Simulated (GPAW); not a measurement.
# W (Im-3m) in GPAW: a series of runs

One crystal, W, is run at these levels: PW91, r2SCAN, PW91+D3(BJ), M06-L+D3; tasks: band structure, equation of state.

Program: GPAW 26.7.0. These are calculated values, not measurements. Logs are shortened: lines on timing, memory, paths and dates and some standing lists are left out, and cuts for length are marked. The log counts tension as positive stress, the text compression.

### 1 Starting point

The structure is cubic, space group Im-3m (No. 229). The conventional cell has a = 3.165 Å, b = 3.165 Å, c = 3.165 Å, α = 90.00°, β = 90.00°, γ = 90.00°. Around W (site symmetry m-3m) lie 8 W at 2.74 Å.

### 2 Band structure, PW91, spin-orbit coupling, no magnetisation

run.py

```python
import numpy as np
import spglib
from ase import Atoms
from ase.dft.bandgap import bandgap
from ase.io import read, write
from ase.units import GPa
from gpaw import GPAW, PW, setup_paths
from gpaw.spinorbit import soc_eigenstates

setup_paths.insert(0, '.')

atoms = read('W.cif')
cell, positions, numbers = spglib.find_primitive(
    (atoms.cell[:], atoms.get_scaled_positions(), atoms.numbers), symprec=1e-4)
atoms = Atoms(numbers, cell=cell, scaled_positions=positions, pbc=True)

calc = GPAW(mode=PW(600),
            xc='GGA_X_PW91+GGA_C_PW91',
            kpts={'size': (12, 12, 12), 'gamma': True},
            occupations={'name': 'fermi-dirac', 'width': 0.05},
            nbands=16,
            convergence={'density': 1e-05, 'energy': 1e-05},
            maxiter=150,
            txt='gpaw.txt')
atoms.calc = calc
energy = atoms.get_potential_energy()
forces = atoms.get_forces()
stress = atoms.get_stress()
calc.write('gs.gpw')
write('result.traj', atoms)
print(f'Energy: {energy:.6f} eV')
print('Forces (eV/A):')
print(forces.round(4))
print('Stress (GPa):', (stress / GPa).round(3))
print('Fermi level:', round(calc.get_fermi_level(), 4), 'eV')
print(f'Gap: {bandgap(calc)[0]:.4f} eV, direct: {bandgap(calc, direct=True)[0]:.4f} eV')

path = atoms.cell.bandpath('GHNGPH,PN', npoints=80, eps=1e-4)
bs_calc = calc.fixed_density(kpts=path, symmetry='off', nbands=24,
                             convergence={'bands': 'CBM+6.0', 'eigenstates': 1e-6}, txt='bands.txt')
bs = bs_calc.band_structure()
bs.write('bs.json')
print(f'Gap on the path: {bandgap(bs_calc)[0]:.4f} eV')

soc = soc_eigenstates(bs_calc, theta=90, phi=45)
np.savetxt('soc_bands.dat', soc.eigenvalues(), fmt='%.4f')
mesh = soc_eigenstates('gs.gpw', theta=90, phi=45)
np.savetxt('soc_mesh.dat', mesh.eigenvalues(), fmt='%.4f')
print('Fermi level with spin-orbit coupling:', round(mesh.fermi_level, 4), 'eV')
```

W.cif

```cif
data_W
_cell_length_a 3.16469000
_cell_length_b 3.16469000
_cell_length_c 3.16469000
_cell_angle_alpha 90.00000000
_cell_angle_beta 90.00000000
_cell_angle_gamma 90.00000000
_space_group_name_H-M_alt 'Im-3m'
_space_group_name_Hall '-I 4 2 3'
_space_group_IT_number 229
loop_
_space_group_symop_operation_xyz
'x,y,z'
'-x,-y,-z'
'-y,x,z'
'y,-x,-z'
'-x,-y,z'
'x,y,-z'
'y,-x,z'
'-y,x,-z'
'x,-y,-z'
'-x,y,z'
'-y,-x,-z'
'y,x,z'
'-x,y,-z'
'x,-y,z'
'y,x,-z'
'-y,-x,z'
'z,x,y'
'-z,-x,-y'
'z,-y,x'
'-z,y,-x'
'z,-x,-y'
'-z,x,y'
'z,y,-x'
'-z,-y,x'
'-z,x,-y'
'z,-x,y'
'-z,-y,-x'
'z,y,x'
'-z,-x,y'
'z,x,-y'
'-z,y,x'
'z,-y,-x'
'y,z,x'
'-y,-z,-x'
'x,z,-y'
'-x,-z,y'
'-y,z,-x'
'y,-z,x'
'-x,z,y'
'x,-z,-y'
'-y,-z,x'
'y,z,-x'
'-x,-z,-y'
'x,z,y'
'y,-z,-x'
'-y,z,x'
'x,-z,y'
'-x,z,-y'
'x+1/2,y+1/2,z+1/2'
'-x+1/2,-y+1/2,-z+1/2'
'-y+1/2,x+1/2,z+1/2'
'y+1/2,-x+1/2,-z+1/2'
'-x+1/2,-y+1/2,z+1/2'
'x+1/2,y+1/2,-z+1/2'
'y+1/2,-x+1/2,z+1/2'
'-y+1/2,x+1/2,-z+1/2'
'x+1/2,-y+1/2,-z+1/2'
'-x+1/2,y+1/2,z+1/2'
'-y+1/2,-x+1/2,-z+1/2'
'y+1/2,x+1/2,z+1/2'
'-x+1/2,y+1/2,-z+1/2'
'x+1/2,-y+1/2,z+1/2'
'y+1/2,x+1/2,-z+1/2'
'-y+1/2,-x+1/2,z+1/2'
'z+1/2,x+1/2,y+1/2'
'-z+1/2,-x+1/2,-y+1/2'
'z+1/2,-y+1/2,x+1/2'
'-z+1/2,y+1/2,-x+1/2'
'z+1/2,-x+1/2,-y+1/2'
'-z+1/2,x+1/2,y+1/2'
'z+1/2,y+1/2,-x+1/2'
'-z+1/2,-y+1/2,x+1/2'
'-z+1/2,x+1/2,-y+1/2'
'z+1/2,-x+1/2,y+1/2'
'-z+1/2,-y+1/2,-x+1/2'
'z+1/2,y+1/2,x+1/2'
'-z+1/2,-x+1/2,y+1/2'
'z+1/2,x+1/2,-y+1/2'
'-z+1/2,y+1/2,x+1/2'
'z+1/2,-y+1/2,-x+1/2'
'y+1/2,z+1/2,x+1/2'
'-y+1/2,-z+1/2,-x+1/2'
'x+1/2,z+1/2,-y+1/2'
'-x+1/2,-z+1/2,y+1/2'
'-y+1/2,z+1/2,-x+1/2'
'y+1/2,-z+1/2,x+1/2'
'-x+1/2,z+1/2,y+1/2'
'x+1/2,-z+1/2,-y+1/2'
'-y+1/2,-z+1/2,x+1/2'
'y+1/2,z+1/2,-x+1/2'
'-x+1/2,-z+1/2,-y+1/2'
'x+1/2,z+1/2,y+1/2'
'y+1/2,-z+1/2,-x+1/2'
'-y+1/2,z+1/2,x+1/2'
'x+1/2,-z+1/2,y+1/2'
'-x+1/2,z+1/2,-y+1/2'
loop_
_atom_site_label
_atom_site_type_symbol
_atom_site_symmetry_multiplicity
_atom_site_Wyckoff_symbol
_atom_site_fract_x
_atom_site_fract_y
_atom_site_fract_z
_atom_site_occupancy
W1 W 2 a 0.0000000000 0.0000000000 0.0000000000 1
```

Potentials or basis: PAW data sets generated in the run's folder for this functional, pw.

Started as:

```
gpaw-setup -f GGA_X_PW91+GGA_C_PW91 W
OMP_NUM_THREADS=1 python run.py
```

gpaw.txt:

```text
__  _  _
 | _ |_)|_||  |
 |__||  | ||/\| - 26.7.0

Input parameters:
  mode=PW(ecut=600.0),
  convergence={'density': 1e-05, 'energy': 1e-05},
  kpts=MonkhorstPack(size=(12, 12, 12), gamma=True),
  maxiter=150,
  nbands=16,
  occupations=Occupations(name='fermi-dirac', width=0.05),
  xc=XC(name='GGA_X_PW91+GGA_C_PW91')

Diagonalizing LCAO Hamiltonian
Converting LCAO to pw mode

       W

Atoms  # Å, Bohr magnetons
|   | symbol |        x |        y |        z |    initial magnetic moments |
|---|--------|----------|----------|----------|-----------------------------|
| 0 |      W | 0.000000 | 0.000000 | 0.000000 | ( 0.0000,  0.0000,  0.0000) |

Unit cell  # Å
| periodic |         x |         y |         z |  lengths |     angles |
|----------|-----------|-----------|-----------|----------|------------|
|      yes | -1.582345 |  1.582345 |  1.582345 | 2.740702 | 109.471221 |
|      yes |  1.582345 | -1.582345 |  1.582345 | 2.740702 | 109.471221 |
|      yes |  1.582345 |  1.582345 | -1.582345 | 2.740702 | 109.471221 |

Number of symmetries: 48
Symmetry operations  # r_c * U_cc + t_c -> r_c
|    | kind |            matrix            |
|----|------|------------------------------|
|  0 |  σ   |  1, 1, 1,  0, 0,-1,  0,-1, 0 |
|  1 |  C4  |  1, 1, 1,  0, 0,-1, -1, 0, 0 |
|  2 |  C2  |  1, 1, 1,  0,-1, 0,  0, 0,-1 |
|  3 |  S6  |  1, 1, 1,  0,-1, 0, -1, 0, 0 |
|  4 |  S6  |  1, 1, 1, -1, 0, 0,  0, 0,-1 |
|  5 |  C4  |  1, 1, 1, -1, 0, 0,  0,-1, 0 |
|  6 |  E   |  1, 0, 0,  0, 1, 0,  0, 0, 1 |
|  7 |  σ   |  1, 0, 0,  0, 1, 0, -1,-1,-1 |
|  8 |  σ   |  1, 0, 0,  0, 0, 1,  0, 1, 0 |
|  9 |  C3  |  1, 0, 0,  0, 0, 1, -1,-1,-1 |
| 10 |  C3  |  1, 0, 0, -1,-1,-1,  0, 1, 0 |
| 11 |  σ   |  1, 0, 0, -1,-1,-1,  0, 0, 1 |
| 12 |  σ   |  0, 1, 0,  1, 0, 0,  0, 0, 1 |
| 13 |  C2  |  0, 1, 0,  1, 0, 0, -1,-1,-1 |
| 14 |  C3  |  0, 1, 0,  0, 0, 1,  1, 0, 0 |
| 15 |  S4  |  0, 1, 0,  0, 0, 1, -1,-1,-1 |
| 16 |  S4  |  0, 1, 0, -1,-1,-1,  1, 0, 0 |
| 17 |  C3  |  0, 1, 0, -1,-1,-1,  0, 0, 1 |
| 18 |  C3  |  0, 0, 1,  1, 0, 0,  0, 1, 0 |
| 19 |  S4  |  0, 0, 1,  1, 0, 0, -1,-1,-1 |
| 20 |  σ   |  0, 0, 1,  0, 1, 0,  1, 0, 0 |
| 21 |  C3  |  0, 0, 1,  0, 1, 0, -1,-1,-1 |
| 22 |  C2  |  0, 0, 1, -1,-1,-1,  1, 0, 0 |
| 23 |  S4  |  0, 0, 1, -1,-1,-1,  0, 1, 0 |
| 24 |  C4  |  0, 0,-1,  1, 1, 1,  0,-1, 0 |
| 25 |  σ   |  0, 0,-1,  1, 1, 1, -1, 0, 0 |
| 26 |  S6  |  0, 0,-1,  0,-1, 0,  1, 1, 1 |
| 27 |  C2  |  0, 0,-1,  0,-1, 0, -1, 0, 0 |
| 28 |  C4  |  0, 0,-1, -1, 0, 0,  1, 1, 1 |
| 29 |  S6  |  0, 0,-1, -1, 0, 0,  0,-1, 0 |
| 30 |  S6  |  0,-1, 0,  1, 1, 1,  0, 0,-1 |
| 31 |  C4  |  0,-1, 0,  1, 1, 1, -1, 0, 0 |
| 32 |  C4  |  0,-1, 0,  0, 0,-1,  1, 1, 1 |
| 33 |  S6  |  0,-1, 0,  0, 0,-1, -1, 0, 0 |
| 34 |  σ   |  0,-1, 0, -1, 0, 0,  1, 1, 1 |
| 35 |  C2  |  0,-1, 0, -1, 0, 0,  0, 0,-1 |
| 36 |  C2  | -1, 0, 0,  1, 1, 1,  0, 0,-1 |
| 37 |  S6  | -1, 0, 0,  1, 1, 1,  0,-1, 0 |
| 38 |  S6  | -1, 0, 0,  0, 0,-1,  1, 1, 1 |
| 39 |  C2  | -1, 0, 0,  0, 0,-1,  0,-1, 0 |
| 40 |  C2  | -1, 0, 0,  0,-1, 0,  1, 1, 1 |
| 41 |  i   | -1, 0, 0,  0,-1, 0,  0, 0,-1 |
| 42 |  S4  | -1,-1,-1,  1, 0, 0,  0, 1, 0 |
| 43 |  C3  | -1,-1,-1,  1, 0, 0,  0, 0, 1 |
| 44 |  C3  | -1,-1,-1,  0, 1, 0,  1, 0, 0 |
| 45 |  σ   | -1,-1,-1,  0, 1, 0,  0, 0, 1 |
| 46 |  S4  | -1,-1,-1,  0, 0, 1,  1, 0, 0 |
| 47 |  C2  | -1,-1,-1,  0, 0, 1,  0, 1, 0 |

BZ-sampling:
  Number of BZ points: 1728
  Number of IBZ points: 72

  Monkhorst-Pack size: [12, 12, 12]
  Monkhorst-Pack shift: [0.041666666666666664, 0.041666666666666664, 0.041666666666666664]

K-points  # in reciprocal-cell coordinates
|     |                                coordinates |     weight |
|-----|--------------------------------------------|------------|
|   0 | ( -0.00000000,  -0.00000000,  -0.00000000) | 0.00057870 |
|   1 | (  0.08333333,  -0.00000000,  -0.00000000) | 0.00694444 |
|   2 | (  0.08333333,   0.08333333,  -0.08333333) | 0.00347222 |
|   3 | (  0.16666667,  -0.00000000,  -0.08333333) | 0.01388889 |
|   4 | (  0.16666667,  -0.00000000,  -0.00000000) | 0.00694444 |
|   5 | (  0.16666667,   0.08333333,  -0.08333333) | 0.01388889 |
|   6 | (  0.16666667,   0.16666667,  -0.16666667) | 0.00347222 |
|   7 | (  0.25000000,  -0.08333333,  -0.08333333) | 0.00462963 |
|   8 | (  0.25000000,  -0.00000000,  -0.08333333) | 0.02777778 |
|   9 | (  0.25000000,  -0.00000000,  -0.00000000) | 0.00694444 |
| ... |                                            |            |
|  71 | (  0.50000000,   0.50000000,   0.50000000) | 0.00057870 |

Plane wave coefficients: 543
Cutoff: 600.0 eV

Spin-components: 1 (collinear spins)
Bands:           16
Projectors:      6
Spin-degeneracy: 2
Datatype:        complex128

Parallelization:
  kpt:    1
  domain: 1
  band:   1

Density:
  Valence electrons: 14.0
  Components: 1
  Grid points: [16 16 16]
  Charge: 0.0  # |e|

Potential:
  Grid points: [16 16 16]

species:
  W:
    name:    Tungsten
    Z:       74.0
    valence: 14
    core:    60
    charge:  0.0  # [|e|]
    compensation charges:
      type: gauss
      rc: 0.40  # [Å]
      lmax: 2
    cutoffs:
      filter: 2.36  # [Å]
      core: 3.02  # [Å]
    projectors
    | kind |    occ | energy [eV] | rcut [Å] |
    |------|--------|-------------|----------|
    |   5s |  2.000 |     -78.900 |    1.344 |
    |   6s |  2.000 |      -5.751 |    1.344 |
    |   5p |  6.000 |     -43.288 |    1.355 |
    |   6p |  0.000 |      -1.418 |    1.355 |
    |   5d |  4.000 |      -4.549 |    1.228 |
    |    d |        |      22.662 |    1.228 |

    Using partial waves for W as LCAO basis

Reference energy: -438816.032298  # eV

eigensolver:
  PPCG
  Converge bands: occupied
  niter=2

density mixing:
  MSR1-Mixer
  Pratt-step length: 0.05
  Maximum mixing coefficient: 0.75
  Old densities: 10
  SVD Regularization: 0.005
  Good broyden scale: 1.0
  Trust region scale: 1.0
  Backstep threshold: 4.0
  History deletion threshold: 6.0
  Fourier metric: weight=20.0, sigma=0.015

occupation numbers:
  Fermi-Dirac:
    width: 0.0500  # eV

poisson solver:
  ecut: 4800.0  # eV

xc functional:
  name: GGA_X_PW91+GGA_C_PW91 with 2 nearest neighbor stencil

convergence criteria:
- Maximum integral of absolute [dens]ity change: 1e-05 electrons / valence electron
- Maximum [total energy] change in last 3 cyles: 1e-05 eV / valence electron
- Maximum integral of absolute [eigenst]ate change: 4e-08 eV^2 / valence electron
maximum number of iterations: 150

SCF iterations
|iter     | |      energy | eigst |  dens |
|---------|-|-------------|-------|-------|
|iter:   1| |  -11.729220 | -0.16 |       |
|iter:   2| |  -11.693111 | -3.30 | -1.24 |
|iter:   3| |  -11.512681 | -2.21 | -1.27 |
|iter:   4| |  -11.515815 | -3.83 | -1.96 |
|iter:   5| |  -11.516931 | -4.68 | -2.32 |
|iter:   6| |  -11.516931 | -6.74 | -3.79 |
|iter:   7| |  -11.516931c| -7.93c| -4.20 |
|iter:   8| |  -11.516931c| -8.71c| -5.13c|

Converged in 8 steps
Energy contributions relative to reference atoms: (reference = -438816.032298)

Energy contributions:
  Kinetic:           8.119234
  Coulomb:          -9.653928
  Zero:             -0.017003
  External:          0.000000
  Xc:               -9.962661
  Entropy:          -0.005144
  Spinorbit:         0.000000
  ----------------------------
  Free energy:     -11.519503
  Extrapolated:    -11.516931

dipole moment: (-5.904641, -5.904641, -5.904641)  # |e|*Ang

Fermi level: 14.511
Eigenvalues  # (at kpt = [-0.000, -0.000, -0.000])
| band index |      eig [eV] | occ [0-2] |
|------------|---------------|-----------|
|          0 |       -59.403 |     2.000 |
|          1 |       -23.226 |     2.000 |
|          2 |       -23.226 |     2.000 |
|          3 |       -23.226 |     2.000 |
|          4 |         5.040 |     2.000 |
|          5 |        13.342 |     2.000 |
[... 8 lines left out ...]
|         14 |        41.459 |     0.000 |
|         15 |        44.539 |     0.000 |

No gap
No difference between direct/indirect transitions

Forces  # eV/Ang
|       x |       y |        z |
|---------|---------|----------|
| 0.00000 | 0.00000 | -0.00000 |  # W    0

Stress tensor  # eV/Ang^3
|         x |         y |         z |
|-----------|-----------|-----------|
| -0.033490 |  0.000000 |  0.000000 |
|  0.000000 | -0.033490 | -0.000000 |
|  0.000000 | -0.000000 | -0.033490 |

# Writing to gs.gpw (mode='')
```

Wall time 21 s (1 thread of Arm Neoverse V1, shared host); peak memory 0.25 GiB.

What came out:

```yaml
Free_energy: -11.5195 eV
Pressure: 5.4 GPa
Band_gap_along_the_path: none (metal or under the smearing width)
```

Levels at the corners of the path, in eV from the Fermi level:
```
point  band 10  band 11  band 12  band 13  band 14  band 15  band 16  band 17  band 18  band 19
    Γ    -9.54    -1.45    -1.45    -1.45    -1.45    -0.92    -0.92     2.28     2.28     2.28
    H    -5.81    -5.81    -5.81     4.88     4.88     4.88     4.88     5.66     5.66     6.47
    N    -6.23    -3.58    -3.58     0.83     0.83     2.09     2.10     3.10     3.10     6.16
    Γ    -9.54    -1.45    -1.45    -1.45    -1.45    -0.92    -0.92     2.28     2.28     2.28
    P    -3.43    -2.66    -2.66    -2.66    -2.66     3.27     3.27     3.27     3.27     6.69
    H    -5.81    -5.81    -5.81     4.88     4.88     4.88     4.88     5.66     5.66     6.47
    P    -3.43    -2.66    -2.66    -2.66    -2.66     3.27     3.27     3.27     3.27     6.69
    N    -6.23    -3.58    -3.58     0.83     0.83     2.09     2.10     3.10     3.10     6.16
```

Caveat: spin-orbit coupling was added after a scalar SCF, so levels and gaps hold it while energy, forces, pressure and moments don't; this program's spin-orbit splittings come out too wide for heavy elements.

### 3 Equation of state, r2SCAN

run.py

```python
from ase.eos import EquationOfState
from ase.io import Trajectory, read
from ase.units import GPa
from gpaw import GPAW, PW

atoms = read('W.xyz')

traj = Trajectory('eos.traj', 'w')
volumes, energies = [], []
for x in [0.94, 0.96, 0.98, 1.0, 1.02, 1.04, 1.06]:
    a = atoms.copy()
    a.set_cell(atoms.cell * x**(1 / 3), scale_atoms=True)
    calc = GPAW(mode=PW(600),
                xc='MGGA_X_R2SCAN+MGGA_C_R2SCAN',
                kpts={'size': (12, 12, 12), 'gamma': True},
                occupations={'name': 'fermi-dirac', 'width': 0.05},
                nbands=16,
                convergence={'density': 1e-05, 'energy': 1e-05},
                maxiter=150,
                txt=f'eos-{x:.2f}.txt')
    a.calc = calc
    energies.append(a.get_potential_energy(force_consistent=True))
    volumes.append(a.get_volume())
    p = -a.get_stress()[:3].mean() / GPa
    calc.write(f'eos-{x:.2f}.gpw')
    traj.write(a)
    print(f'{x:.2f} {volumes[-1]:10.4f} A^3 {energies[-1]:14.6f} eV {p:9.3f} GPa', flush=True)

v0, e0, B = EquationOfState(volumes, energies, eos='birchmurnaghan').fit()
print(f'V0 = {v0:.4f} A^3, E0 = {e0:.6f} eV, B0 = {B / GPa:.2f} GPa')
```

W.xyz

```xyz
1
Lattice="-1.5823450000 1.5823450000 1.5823450000 1.5823450000 -1.5823450000 1.5823450000 1.5823450000 1.5823450000 -1.5823450000" Properties=species:S:1:pos:R:3 pbc="T T T"
W      0.0000000000      0.0000000000      0.0000000000
```

Potentials or basis: GPAW PAW data sets (gpaw-data 1.2.1), pw.

Started as:

```
OMP_NUM_THREADS=1 python run.py
```

Wall time 3 min (1 thread of Arm Neoverse V1, shared host); peak memory 0.72 GiB.

Results (log left out):

```
Equilibrium volume : 15.99 Å³/atom (rough: see the caveat)
Bulk modulus       : 312 GPa (rough)
```

Energy against volume, from the lowest point:
```tsv
volume (Å³/atom)	energy (meV/atom)
14.897	79.64
15.214	38.32
15.531	12.20
15.848	0.00
16.165	0.56
16.482	12.78
16.798	35.60
```

Caveat: the PAW data sets were made with another functional, which shifts forces and pressure a little.

### 4 Band structure, r2SCAN, spin-orbit coupling, no magnetisation

run.py

```python
import numpy as np
from ase.dft.bandgap import bandgap
from ase.io import read, write
from ase.units import GPa
from gpaw import GPAW, PW
from gpaw.spinorbit import soc_eigenstates

atoms = read('W.cif')

calc = GPAW(mode=PW(600),
            xc='MGGA_X_R2SCAN+MGGA_C_R2SCAN',
            kpts={'size': (12, 12, 12), 'gamma': True},
            occupations={'name': 'fermi-dirac', 'width': 0.05},
            nbands=16,
            convergence={'density': 1e-05, 'energy': 1e-05},
            maxiter=150,
            txt='gpaw.txt')
atoms.calc = calc
energy = atoms.get_potential_energy()
forces = atoms.get_forces()
stress = atoms.get_stress()
calc.write('gs.gpw')
write('result.traj', atoms)
print(f'Energy: {energy:.6f} eV')
print('Forces (eV/A):')
print(forces.round(4))
print('Stress (GPa):', (stress / GPa).round(3))
print('Fermi level:', round(calc.get_fermi_level(), 4), 'eV')
print(f'Gap: {bandgap(calc)[0]:.4f} eV, direct: {bandgap(calc, direct=True)[0]:.4f} eV')

path = atoms.cell.bandpath('GHNGPH,PN', npoints=60, eps=1e-4)
bs_calc = calc.fixed_density(kpts=path, symmetry='off', nbands=24,
                             convergence={'bands': 'CBM+6.0', 'eigenstates': 1e-6}, txt='bands.txt')
bs = bs_calc.band_structure()
bs.write('bs.json')
print(f'Gap on the path: {bandgap(bs_calc)[0]:.4f} eV')

soc = soc_eigenstates(bs_calc, theta=90, phi=0, ignore_xc_potential=True)
np.savetxt('soc_bands.dat', soc.eigenvalues(), fmt='%.4f')
mesh = soc_eigenstates('gs.gpw', theta=90, phi=0, ignore_xc_potential=True)
np.savetxt('soc_mesh.dat', mesh.eigenvalues(), fmt='%.4f')
print('Fermi level with spin-orbit coupling:', round(mesh.fermi_level, 4), 'eV')
```

W.cif

```cif
data_W
_cell_length_a 2.74070194
_cell_length_b 2.74070194
_cell_length_c 2.74070194
_cell_angle_alpha 109.47122063
_cell_angle_beta 109.47122063
_cell_angle_gamma 109.47122063
_space_group_name_H-M_alt 'P1'
_space_group_name_Hall 'P 1'
_space_group_IT_number 1
loop_
_space_group_symop_operation_xyz
'x,y,z'
loop_
_atom_site_label
_atom_site_type_symbol
_atom_site_symmetry_multiplicity
_atom_site_Wyckoff_symbol
_atom_site_fract_x
_atom_site_fract_y
_atom_site_fract_z
_atom_site_occupancy
W1 W 1 a 0.0000000000 0.0000000000 0.0000000000 1
```

Started as:

```
OMP_NUM_THREADS=1 python run.py
```

It took 39 s on 1 thread of Arm Neoverse V1, shared host; peak memory 0.34 GiB.

It converged, with:

```
Free energy             : -25.3483 eV
Pressure                : 2.8 GPa
Band gap along the path : none (metal or under the smearing width)
```

Levels at the corners of the path, in eV from the Fermi level:
| point | band 12 | band 13 | band 14 | band 15 | band 16 | band 17 |
| --- | --- | --- | --- | --- | --- | --- |
| Γ | -1.44 | -1.43 | -1.43 | -0.90 | -0.90 | 2.68 |
| H | -5.92 | 5.12 | 5.12 | 5.12 | 5.12 | 5.91 |
| N | -3.70 | 0.71 | 0.71 | 2.43 | 2.43 | 3.51 |
| Γ | -1.44 | -1.43 | -1.43 | -0.90 | -0.90 | 2.68 |
| P | -2.82 | -2.82 | -2.82 | 3.69 | 3.69 | 3.69 |
| H | -5.92 | 5.12 | 5.12 | 5.12 | 5.12 | 5.91 |
| P | -2.82 | -2.82 | -2.82 | 3.69 | 3.69 | 3.69 |
| N | -3.70 | 0.71 | 0.71 | 2.43 | 2.43 | 3.51 |

Caveat: spin-orbit coupling was added after a scalar SCF, so levels and gaps hold it while energy, forces, pressure and moments don't; this program's spin-orbit splittings come out too wide for heavy elements; the PAW data sets were made with another functional, which shifts forces and pressure a little.

(Part 1 of 2 ends here.)
